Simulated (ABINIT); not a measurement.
NbTe2: band structure with PBEsol

NbTe2:

```xyz
3
Lattice="3.7205 0.0000 0.0000 -1.8602 3.2220 0.0000 0.0000 0.0000 7.1483" Properties=species:S:1:pos:R:3 pbc="T T T"
Te    0.0000    2.1480    1.8183
Te    1.8602    1.0740    5.3300
Nb    0.0000    0.0000    0.0000
```

Measurements of this composition are mostly on another form, of space group No. 12.

* Program: ABINIT 10.8.3 (patched build)
* Task: band structure
* Functional: PBEsol
* Potentials or basis: PseudoDojo NC SR PBEsol v0.4.1 standard
* Cutoff: 1116 eV
* k mesh: 8 × 8 × 4
* Occupations: fermi-dirac, width 0.05 eV
* Spin: no spin polarisation

* Pressure: -3.3 GPa
* Largest force: 0.104 eV/Å
* Band gap on the k mesh: none (metal or under the smearing width)
* Valence electrons inside the program's atomic spheres: Te 11.96; Nb 9.37

Forces on the atoms (eV/Å):
```
Te   0.000  0.000 -0.104
Te   0.000  0.000  0.104
Nb   0.000  0.000  0.000
```

Stress tensor (GPa, compression positive):
```
-3.76  0.00  0.00
 0.00 -3.76  0.00
 0.00  0.00 -2.40
```

Levels at the corners of the path, in eV from the Fermi level:
| point | band 20 | band 21 | band 22 | band 23 | band 24 | band 25 |
| --- | --- | --- | --- | --- | --- | --- |
| Γ | -0.68 | -0.48 | -0.02 | -0.02 | 0.92 | 0.92 |
| M | -2.56 | -2.43 | -0.91 | -0.78 | 1.34 | 1.77 |
| K | -2.72 | -2.70 | -2.70 | 1.05 | 1.30 | 1.30 |
| Γ | -0.68 | -0.48 | -0.02 | -0.02 | 0.92 | 0.92 |
| A | -2.18 | -0.02 | -0.02 | 0.42 | 0.78 | 0.78 |
| L | -2.54 | -1.51 | -1.14 | -0.64 | 1.34 | 1.83 |
| H | -3.19 | -2.53 | -2.53 | 0.75 | 0.75 | 1.06 |
| A | -2.18 | -0.02 | -0.02 | 0.42 | 0.78 | 0.78 |

It took 10 min on 1 thread of Arm Neoverse V2, with other jobs on the host, peak memory 0.36 GiB.

Caveat: spin-orbit coupling is left out, which moves the levels of the heavy elements; this functional lacks dispersion, which binds the layers, so the pressure and a relaxed spacing across them are unreliable.
